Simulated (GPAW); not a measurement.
# Sn (Fd-3m) in GPAW: notebook, part 2 of 3

GPAW 26.7.0. The steps go on from the part before.

### 3 Relaxation of cell and atoms, r2SCAN

The input, run.py:

```python
from ase.filters import FrechetCellFilter
from ase.io import read, write
from ase.optimize import BFGS
from gpaw import GPAW, PW

atoms = read('Sn.xyz')

calc = GPAW(mode=PW(600),
            xc='MGGA_X_R2SCAN+MGGA_C_R2SCAN',
            kpts={'size': (6, 6, 6), 'gamma': True},
            occupations={'name': 'fermi-dirac', 'width': 0.05},
            nbands=24,
            convergence={'density': 1e-05, 'energy': 1e-05},
            maxiter=150,
            txt='gpaw.txt')
atoms.calc = calc
opt = BFGS(FrechetCellFilter(atoms), trajectory='relax.traj', logfile='-')
done = opt.run(fmax=0.02, steps=60)
calc.write('gs.gpw')
write('result.traj', atoms)
print('Converged:', done)
print('Cell:', atoms.cell.cellpar().round(4))
print('Volume:', round(atoms.get_volume(), 4))
print(atoms.get_scaled_positions().round(5))
```

The input, Sn.xyz:

```xyz
2
Lattice="0.0000000000 3.2333428000 3.2333428000 3.2333428000 0.0000000000 3.2333428000 3.2333428000 3.2333428000 0.0000000000" Properties=species:S:1:pos:R:3 pbc="T T T"
Sn     4.8500142000      4.8500142000      4.8500142000
Sn     3.2333428000      3.2333428000      3.2333428000
```

Potentials or basis: GPAW PAW data sets (gpaw-data 1.2.1), pw.

On the command line:

```bash
> OMP_NUM_THREADS=1 python run.py
```

gpaw.txt:

```text
__  _  _
 | _ |_)|_||  |
 |__||  | ||/\| - 26.7.0

Input parameters:
  mode=PW(ecut=600.0),
  convergence={'density': 1e-05, 'energy': 1e-05},
  kpts=MonkhorstPack(size=(6, 6, 6), gamma=True),
  maxiter=150,
  nbands=24,
  occupations=Occupations(name='fermi-dirac', width=0.05),
  xc=XC(name='MGGA_X_R2SCAN+MGGA_C_R2SCAN')

Diagonalizing LCAO Hamiltonian
Converting LCAO to pw mode

            Sn

       Sn

Atoms  # Å, Bohr magnetons
|   | symbol |        x |        y |        z |    initial magnetic moments |
|---|--------|----------|----------|----------|-----------------------------|
| 0 |     Sn | 4.850014 | 4.850014 | 4.850014 | ( 0.0000,  0.0000,  0.0000) |
| 1 |     Sn | 3.233343 | 3.233343 | 3.233343 | ( 0.0000,  0.0000,  0.0000) |

Unit cell  # Å
| periodic |        x |        y |        z |  lengths |    angles |
|----------|----------|----------|----------|----------|-----------|
|      yes | 0.000000 | 3.233343 | 3.233343 | 4.572637 | 60.000000 |
|      yes | 3.233343 | 0.000000 | 3.233343 | 4.572637 | 60.000000 |
|      yes | 3.233343 | 3.233343 | 0.000000 | 4.572637 | 60.000000 |

Number of symmetries: 24
Symmetry operations  # r_c * U_cc + t_c -> r_c
|    | kind |            matrix            |
|----|------|------------------------------|
|  0 |  E   |  1, 0, 0,  0, 1, 0,  0, 0, 1 |
|  1 |  σ   |  1, 0, 0,  0, 0, 1,  0, 1, 0 |
|  2 |  σ   |  1, 0,-1,  0, 1,-1,  0, 0,-1 |
|  3 |  C3  |  1, 0,-1,  0, 0,-1,  0, 1,-1 |
|  4 |  C3  |  1,-1, 0,  0,-1, 1,  0,-1, 0 |
|  5 |  σ   |  1,-1, 0,  0,-1, 0,  0,-1, 1 |
|  6 |  σ   |  0, 1, 0,  1, 0, 0,  0, 0, 1 |
|  7 |  C3  |  0, 1, 0,  0, 0, 1,  1, 0, 0 |
|  8 |  C2  |  0, 1,-1,  1, 0,-1,  0, 0,-1 |
|  9 |  S4  |  0, 1,-1,  0, 0,-1,  1, 0,-1 |
| 10 |  C3  |  0, 0, 1,  1, 0, 0,  0, 1, 0 |
| 11 |  σ   |  0, 0, 1,  0, 1, 0,  1, 0, 0 |
| 12 |  S4  |  0, 0,-1,  1, 0,-1,  0, 1,-1 |
| 13 |  C3  |  0, 0,-1,  0, 1,-1,  1, 0,-1 |
| 14 |  S4  |  0,-1, 1,  1,-1, 0,  0,-1, 0 |
| 15 |  C2  |  0,-1, 1,  0,-1, 0,  1,-1, 0 |
| 16 |  C3  |  0,-1, 0,  1,-1, 0,  0,-1, 1 |
| 17 |  S4  |  0,-1, 0,  0,-1, 1,  1,-1, 0 |
| 18 |  S4  | -1, 1, 0, -1, 0, 1, -1, 0, 0 |
| 19 |  C3  | -1, 1, 0, -1, 0, 0, -1, 0, 1 |
| 20 |  C3  | -1, 0, 1, -1, 1, 0, -1, 0, 0 |
| 21 |  S4  | -1, 0, 1, -1, 0, 0, -1, 1, 0 |
| 22 |  σ   | -1, 0, 0, -1, 1, 0, -1, 0, 1 |
| 23 |  C2  | -1, 0, 0, -1, 0, 1, -1, 1, 0 |
[... 143 lines left out ...]
|          0 |       -17.431 |     2.000 |
|        ... |               |           |
|          7 |       -17.029 |     2.000 |
|          8 |       -17.007 |     2.000 |
|          9 |       -17.007 |     2.000 |
|         10 |        -6.186 |     2.000 |
|         11 |         4.754 |     1.992 |
|         12 |         5.006 |     1.218 |
[... 9 lines left out ...]
|         22 |        13.837 |     0.000 |
|         23 |        13.837 |     0.000 |

No gap
No difference between direct/indirect transitions

Stress tensor  # eV/Ang^3
|         x |         y |         z |
|-----------|-----------|-----------|
| -0.013076 |  0.000000 |  0.000000 |
|  0.000000 | -0.013076 |  0.000000 |
|  0.000000 |  0.000000 | -0.013076 |

Forces  # eV/Ang
|       x |        y |        z |
|---------|----------|----------|
| 0.00000 |  0.00000 |  0.00000 |  # Sn   0
| 0.00000 | -0.00000 | -0.00000 |  # Sn   1

Interpolating wave functions to new cell

            Sn

       Sn

Atoms  # Å, Bohr magnetons
|   | symbol |        x |        y |        z |    initial magnetic moments |
|---|--------|----------|----------|----------|-----------------------------|
| 0 |     Sn | 4.865351 | 4.865351 | 4.865351 | ( 0.0000,  0.0000,  0.0000) |
| 1 |     Sn | 3.243567 | 3.243567 | 3.243567 | ( 0.0000,  0.0000,  0.0000) |

Unit cell  # Å
| periodic |         x |         y |         z |  lengths |    angles |
|----------|-----------|-----------|-----------|----------|-----------|
|      yes | -0.000000 |  3.243567 |  3.243567 | 4.587097 | 60.000000 |
|      yes |  3.243567 | -0.000000 |  3.243567 | 4.587097 | 60.000000 |
|      yes |  3.243567 |  3.243567 | -0.000000 | 4.587097 | 60.000000 |

Number of symmetries: 24
Symmetry operations  # r_c * U_cc + t_c -> r_c
|    | kind |            matrix            |
|----|------|------------------------------|
|  0 |  E   |  1, 0, 0,  0, 1, 0,  0, 0, 1 |
|  1 |  σ   |  1, 0, 0,  0, 0, 1,  0, 1, 0 |
|  2 |  σ   |  1, 0,-1,  0, 1,-1,  0, 0,-1 |
|  3 |  C3  |  1, 0,-1,  0, 0,-1,  0, 1,-1 |
|  4 |  C3  |  1,-1, 0,  0,-1, 1,  0,-1, 0 |
|  5 |  σ   |  1,-1, 0,  0,-1, 0,  0,-1, 1 |
|  6 |  σ   |  0, 1, 0,  1, 0, 0,  0, 0, 1 |
|  7 |  C3  |  0, 1, 0,  0, 0, 1,  1, 0, 0 |
|  8 |  C2  |  0, 1,-1,  1, 0,-1,  0, 0,-1 |
|  9 |  S4  |  0, 1,-1,  0, 0,-1,  1, 0,-1 |
| 10 |  C3  |  0, 0, 1,  1, 0, 0,  0, 1, 0 |
| 11 |  σ   |  0, 0, 1,  0, 1, 0,  1, 0, 0 |
| 12 |  S4  |  0, 0,-1,  1, 0,-1,  0, 1,-1 |
| 13 |  C3  |  0, 0,-1,  0, 1,-1,  1, 0,-1 |
| 14 |  S4  |  0,-1, 1,  1,-1, 0,  0,-1, 0 |
| 15 |  C2  |  0,-1, 1,  0,-1, 0,  1,-1, 0 |
| 16 |  C3  |  0,-1, 0,  1,-1, 0,  0,-1, 1 |
| 17 |  S4  |  0,-1, 0,  0,-1, 1,  1,-1, 0 |
| 18 |  S4  | -1, 1, 0, -1, 0, 1, -1, 0, 0 |
| 19 |  C3  | -1, 1, 0, -1, 0, 0, -1, 0, 1 |
| 20 |  C3  | -1, 0, 1, -1, 1, 0, -1, 0, 0 |
| 21 |  S4  | -1, 0, 1, -1, 0, 0, -1, 1, 0 |
| 22 |  σ   | -1, 0, 0, -1, 1, 0, -1, 0, 1 |
| 23 |  C2  | -1, 0, 0, -1, 0, 1, -1, 1, 0 |
[... 148 lines left out ...]
|          0 |       -17.507 |     2.000 |
|        ... |               |           |
|          7 |       -17.114 |     2.000 |
|          8 |       -17.093 |     2.000 |
|          9 |       -17.093 |     2.000 |
|         10 |        -6.215 |     2.000 |
|         11 |         4.587 |     1.998 |
|         12 |         4.910 |     1.171 |
[... 9 lines left out ...]
|         22 |        13.734 |     0.000 |
|         23 |        13.734 |     0.000 |

No gap
No difference between direct/indirect transitions

Stress tensor  # eV/Ang^3
|         x |         y |         z |
|-----------|-----------|-----------|
| -0.010020 |  0.000000 |  0.000000 |
|  0.000000 | -0.010020 |  0.000000 |
|  0.000000 |  0.000000 | -0.010020 |

Forces  # eV/Ang
|        x |        y |        z |
|----------|----------|----------|
|  0.00000 |  0.00000 | -0.00000 |  # Sn   0
| -0.00000 | -0.00000 | -0.00000 |  # Sn   1

Interpolating wave functions to new cell

            Sn

       Sn

Atoms  # Å, Bohr magnetons
|   | symbol |        x |        y |        z |    initial magnetic moments |
|---|--------|----------|----------|----------|-----------------------------|
| 0 |     Sn | 4.918123 | 4.918123 | 4.918123 | ( 0.0000,  0.0000,  0.0000) |
| 1 |     Sn | 3.278748 | 3.278748 | 3.278748 | ( 0.0000,  0.0000,  0.0000) |

Unit cell  # Å
| periodic |         x |         y |         z |  lengths |    angles |
|----------|-----------|-----------|-----------|----------|-----------|
|      yes | -0.000000 |  3.278748 |  3.278748 | 4.636850 | 60.000000 |
|      yes |  3.278748 | -0.000000 |  3.278748 | 4.636850 | 60.000000 |
|      yes |  3.278748 |  3.278748 | -0.000000 | 4.636850 | 60.000000 |

Number of symmetries: 24
Symmetry operations  # r_c * U_cc + t_c -> r_c
|    | kind |            matrix            |
|----|------|------------------------------|
|  0 |  E   |  1, 0, 0,  0, 1, 0,  0, 0, 1 |
|  1 |  σ   |  1, 0, 0,  0, 0, 1,  0, 1, 0 |
|  2 |  σ   |  1, 0,-1,  0, 1,-1,  0, 0,-1 |
|  3 |  C3  |  1, 0,-1,  0, 0,-1,  0, 1,-1 |
|  4 |  C3  |  1,-1, 0,  0,-1, 1,  0,-1, 0 |
|  5 |  σ   |  1,-1, 0,  0,-1, 0,  0,-1, 1 |
|  6 |  σ   |  0, 1, 0,  1, 0, 0,  0, 0, 1 |
|  7 |  C3  |  0, 1, 0,  0, 0, 1,  1, 0, 0 |
|  8 |  C2  |  0, 1,-1,  1, 0,-1,  0, 0,-1 |
|  9 |  S4  |  0, 1,-1,  0, 0,-1,  1, 0,-1 |
| 10 |  C3  |  0, 0, 1,  1, 0, 0,  0, 1, 0 |
| 11 |  σ   |  0, 0, 1,  0, 1, 0,  1, 0, 0 |
| 12 |  S4  |  0, 0,-1,  1, 0,-1,  0, 1,-1 |
| 13 |  C3  |  0, 0,-1,  0, 1,-1,  1, 0,-1 |
| 14 |  S4  |  0,-1, 1,  1,-1, 0,  0,-1, 0 |
| 15 |  C2  |  0,-1, 1,  0,-1, 0,  1,-1, 0 |
| 16 |  C3  |  0,-1, 0,  1,-1, 0,  0,-1, 1 |
| 17 |  S4  |  0,-1, 0,  0,-1, 1,  1,-1, 0 |
| 18 |  S4  | -1, 1, 0, -1, 0, 1, -1, 0, 0 |
| 19 |  C3  | -1, 1, 0, -1, 0, 0, -1, 0, 1 |
| 20 |  C3  | -1, 0, 1, -1, 1, 0, -1, 0, 0 |
| 21 |  S4  | -1, 0, 1, -1, 0, 0, -1, 1, 0 |
| 22 |  σ   | -1, 0, 0, -1, 1, 0, -1, 0, 1 |
| 23 |  C2  | -1, 0, 0, -1, 0, 1, -1, 1, 0 |
[... 149 lines left out ...]
|        ... |               |           |
|          4 |       -17.698 |     2.000 |
|          5 |       -17.401 |     2.000 |
|          6 |       -17.401 |     2.000 |
|          7 |       -17.401 |     2.000 |
|          8 |       -17.384 |     2.000 |
|          9 |       -17.384 |     2.000 |
[... 8 lines left out ...]
|         18 |         9.971 |     0.000 |
|         19 |        12.776 |     0.000 |
|        ... |               |           |
|         23 |        13.389 |     0.000 |

No gap
No difference between direct/indirect transitions

Stress tensor  # eV/Ang^3
|         x |         y |         z |
|-----------|-----------|-----------|
| -0.000542 | -0.000000 |  0.000000 |
| -0.000000 | -0.000542 |  0.000000 |
|  0.000000 |  0.000000 | -0.000542 |

Forces  # eV/Ang
|        x |        y |        z |
|----------|----------|----------|
| -0.00000 | -0.00000 | -0.00000 |  # Sn   0
|  0.00000 |  0.00000 |  0.00000 |  # Sn   1

# Writing to gs.gpw (mode='')
```

Run time: 2.2 min. Hardware: 1 thread of Intel Xeon 6975P-C (Granite Rapids), shared host; peak memory 0.47 GiB.

Results:

```yaml
Free_energy: -37.4856 eV
Relaxed_volume: 35.25 Å³/atom
Relaxed_cell: a = 4.637 Å, b = 4.637 Å, c = 4.637 Å, α = 60.00°, β = 60.00°, γ = 60.00°
Space_group_after_relaxing_to_0.05_Å: Fd-3m (No. 227)
Energy_gained_by_relaxing: 9.6 meV/atom
Ionic_steps: 3
Pressure_after_relaxing: 0.1 GPa
Band_gap_on_the_k_mesh: none (metal or under the smearing width)
```

The path:
```
step  energy change (eV)  largest force (eV/Å)  pressure (GPa)  volume (Å³)
   1              0.0000                0.0000            2.10        67.61
   2             -0.0075                0.0000            1.61        68.25
   3             -0.0191                0.0000            0.09        70.49
```

Final structure:
```
Sn
1.0
     0.00000    3.27875    3.27875
     3.27875    0.00000    3.27875
     3.27875    3.27875    0.00000
Sn
2
Direct
  0.75000 0.75000 0.75000
  0.50000 0.50000 0.50000
```

Levels at points of the mesh, in eV from the Fermi level:
```csv
k point,band 11,band 12,band 13,band 14,band 15,band 16,band 17,band 18
"(0.00, 0.00, 0.00)",-10.90,-0.56,0.01,0.01,0.01,2.23,2.23,2.23
"(0.50, 0.50, 0.00)",-7.73,-7.73,-2.57,-2.57,0.96,0.96,7.96,7.96
"(0.50, 0.50, 0.50)",-9.24,-6.46,-1.22,-1.22,0.09,3.36,3.36,5.98
```

Caveat: the real-space grid changes only in steps as the cell moves; the PAW data sets were made with another functional, which shifts forces and pressure a little.

### 4 Relaxation of cell and atoms, AM05

run.py, as its differences from that of step 3:

```diff
@@ -3,3 +3,5 @@
 from ase.optimize import BFGS
-from gpaw import GPAW, PW
+from gpaw import GPAW, PW, setup_paths
+
+setup_paths.insert(0, '.')
 
@@ -8,3 +10,3 @@
 calc = GPAW(mode=PW(600),
-            xc='MGGA_X_R2SCAN+MGGA_C_R2SCAN',
+            xc='AM05',
             kpts={'size': (6, 6, 6), 'gamma': True},
```

Sn.xyz is that of step 3.

Potentials or basis: PAW data sets generated in the run's folder for this functional, pw.

On the command line:

```bash
> gpaw-setup -f AM05 Sn
> OMP_NUM_THREADS=1 python run.py
```

gpaw.txt:

```text
__  _  _
 | _ |_)|_||  |
 |__||  | ||/\| - 26.7.0

Input parameters:
  mode=PW(ecut=600.0),
  convergence={'density': 1e-05, 'energy': 1e-05},
  kpts=MonkhorstPack(size=(6, 6, 6), gamma=True),
  maxiter=150,
  nbands=24,
  occupations=Occupations(name='fermi-dirac', width=0.05),
  xc=XC(name='AM05')

Diagonalizing LCAO Hamiltonian
Converting LCAO to pw mode

            Sn

       Sn

Atoms  # Å, Bohr magnetons
|   | symbol |        x |        y |        z |    initial magnetic moments |
|---|--------|----------|----------|----------|-----------------------------|
| 0 |     Sn | 4.850014 | 4.850014 | 4.850014 | ( 0.0000,  0.0000,  0.0000) |
| 1 |     Sn | 3.233343 | 3.233343 | 3.233343 | ( 0.0000,  0.0000,  0.0000) |

Unit cell  # Å
| periodic |        x |        y |        z |  lengths |    angles |
|----------|----------|----------|----------|----------|-----------|
|      yes | 0.000000 | 3.233343 | 3.233343 | 4.572637 | 60.000000 |
|      yes | 3.233343 | 0.000000 | 3.233343 | 4.572637 | 60.000000 |
|      yes | 3.233343 | 3.233343 | 0.000000 | 4.572637 | 60.000000 |

Number of symmetries: 24
Symmetry operations  # r_c * U_cc + t_c -> r_c
|    | kind |            matrix            |
|----|------|------------------------------|
|  0 |  E   |  1, 0, 0,  0, 1, 0,  0, 0, 1 |
|  1 |  σ   |  1, 0, 0,  0, 0, 1,  0, 1, 0 |
|  2 |  σ   |  1, 0,-1,  0, 1,-1,  0, 0,-1 |
|  3 |  C3  |  1, 0,-1,  0, 0,-1,  0, 1,-1 |
[... 229 lines left out ...]
|  7 |  C3  |  0, 1, 0,  0, 0, 1,  1, 0, 0 |
|  8 |  C2  |  0, 1,-1,  1, 0,-1,  0, 0,-1 |
[... 179 lines left out ...]
Stress tensor  # eV/Ang^3
|         x |         y |         z |
|-----------|-----------|-----------|
| -0.008139 |  0.000000 | -0.000000 |
|  0.000000 | -0.008139 | -0.000000 |
| -0.000000 | -0.000000 | -0.008139 |

Forces  # eV/Ang
|        x |        y |        z |
|----------|----------|----------|
| -0.00000 | -0.00000 | -0.00000 |  # Sn   0
|  0.00000 | -0.00000 | -0.00000 |  # Sn   1

Interpolating wave functions to new cell

            Sn

       Sn

Atoms  # Å, Bohr magnetons
|   | symbol |        x |        y |        z |    initial magnetic moments |
|---|--------|----------|----------|----------|-----------------------------|
| 0 |     Sn | 4.908961 | 4.908961 | 4.908961 | ( 0.0000,  0.0000,  0.0000) |
| 1 |     Sn | 3.272641 | 3.272641 | 3.272641 | ( 0.0000,  0.0000,  0.0000) |

Unit cell  # Å
| periodic |         x |         y |        z |  lengths |    angles |
|----------|-----------|-----------|----------|----------|-----------|
|      yes | -0.000000 |  3.272641 | 3.272641 | 4.628213 | 60.000000 |
|      yes |  3.272641 | -0.000000 | 3.272641 | 4.628213 | 60.000000 |
|      yes |  3.272641 |  3.272641 | 0.000000 | 4.628213 | 60.000000 |

Number of symmetries: 24
Symmetry operations  # r_c * U_cc + t_c -> r_c
|    | kind |            matrix            |
|----|------|------------------------------|
|  0 |  E   |  1, 0, 0,  0, 1, 0,  0, 0, 1 |
|  1 |  σ   |  1, 0, 0,  0, 0, 1,  0, 1, 0 |
|  2 |  σ   |  1, 0,-1,  0, 1,-1,  0, 0,-1 |
|  3 |  C3  |  1, 0,-1,  0, 0,-1,  0, 1,-1 |
|  4 |  C3  |  1,-1, 0,  0,-1, 1,  0,-1, 0 |
|  5 |  σ   |  1,-1, 0,  0,-1, 0,  0,-1, 1 |
|  6 |  σ   |  0, 1, 0,  1, 0, 0,  0, 0, 1 |
|  7 |  C3  |  0, 1, 0,  0, 0, 1,  1, 0, 0 |
|  8 |  C2  |  0, 1,-1,  1, 0,-1,  0, 0,-1 |
[... 180 lines left out ...]
Stress tensor  # eV/Ang^3
|         x |         y |         z |
|-----------|-----------|-----------|
| -0.000338 | -0.000000 | -0.000000 |
| -0.000000 | -0.000338 |  0.000000 |
| -0.000000 |  0.000000 | -0.000338 |

Forces  # eV/Ang
|       x |        y |       z |
|---------|----------|---------|
| 0.00000 | -0.00000 | 0.00000 |  # Sn   0
| 0.00000 |  0.00000 | 0.00000 |  # Sn   1

# Writing to gs.gpw (mode='')
```

stdout:

```text
Step          Energy          fmax
BFGS:    0       -8.314367        0.349340
BFGS:    1       -8.319118        0.277184
BFGS:    2       -8.327564        0.011836
Converged: True
Cell: [ 4.6282  4.6282  4.6282 60.     60.     60.    ]
Volume: 70.1011
[[0.75 0.75 0.75]
 [0.5  0.5  0.5 ]]
```

Run time: 28 s. Hardware: 1 thread of Intel Xeon 6975P-C (Granite Rapids), shared host; peak memory 0.19 GiB.

What came out:

* Free energy: -8.3276 eV
* Relaxed volume: 35.05 Å³/atom
* Relaxed cell: a = 4.628 Å, b = 4.628 Å, c = 4.628 Å, α = 60.00°, β = 60.00°, γ = 60.00°
* Space group after relaxing (to 0.05 Å): Fd-3m (No. 227)
* Energy gained by relaxing: 6.6 meV/atom
* Ionic steps: 3
* Pressure after relaxing: 0.1 GPa
* Band gap on the k mesh: none (metal or under the smearing width)

Step by step:
```tsv
step	energy change (eV)	largest force (eV/Å)	pressure (GPa)	volume (Å³)
1	0.0000	0.0000	1.66	67.61
2	-0.0048	0.0000	1.30	68.11
3	-0.0132	0.0000	0.05	70.10
```

Final structure:
```cif
data_structure
_symmetry_space_group_name_H-M 'P 1'
_symmetry_Int_Tables_number 1
_cell_length_a 4.6282
_cell_length_b 4.6282
_cell_length_c 4.6282
_cell_angle_alpha 60.000
_cell_angle_beta 60.000
_cell_angle_gamma 60.000
_cell_volume 70.10
loop_
_atom_site_label
_atom_site_type_symbol
_atom_site_fract_x
_atom_site_fract_y
_atom_site_fract_z
_atom_site_occupancy
Sn1 Sn 0.75000 0.75000 0.75000 1
Sn2 Sn 0.50000 0.50000 0.50000 1
```

Caveat: the real-space grid changes only in steps as the cell moves. Zero-point motion and thermal expansion aren't in these numbers.

(Part 2 of 3 ends here.)
